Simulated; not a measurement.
Runs of the program on SnO2. It takes space group R-3m (No. 166, trigonal). The conventional cell has a = 3.234 Å, b = 3.234 Å, c = 14.402 Å, α = 90.00°, β = 90.00°, γ = 120.00°. Sn (site symmetry -3m) has 6 O at 2.13 Å as nearest neighbours. Around O (site symmetry 3m) lie 3 Sn at 2.13 Å. Measurements of this composition are mostly on another form, of space group No. 136.

```tsv
level	gap on the mesh (eV)	pressure (GPa)	largest force (eV/Å)
PBE	1.94	-0.6	0.14
LDA	1.78	-9.1	(b)
PBEsol	(c)	(d)	0.40
r2SCAN	2.44	-7.2	(a)
```

Alike in all rows: task band structure; potentials or basis all-electron LAPW, scalar-relativistic; no spin polarisation; cell as given; k mesh 10 × 10 × 10; cutoff (eV) 353; smearing fermi-dirac 0.05 eV; basis error allowed 0.002 eV/atom.

Fill in the values left out.

(a) 0.63; (b) 0.67; (c) 1.87; (d) -5.1.

Caveats: spin-orbit coupling is left out, which moves the levels of the heavy elements.

A k mesh can miss the band edges, and the runs leave out spin-orbit coupling on Sn.

Timing: 4 timed runs behind this (inputs of 3 atoms) needed 28 to 38 s of wall time each, on 2 threads of Intel Xeon at 2.7 GHz. For example: PBE band structure, 28 s; r2SCAN band structure, 38 s. This isn't a like-for-like benchmark. The hosts were shared, and the program was a development build.
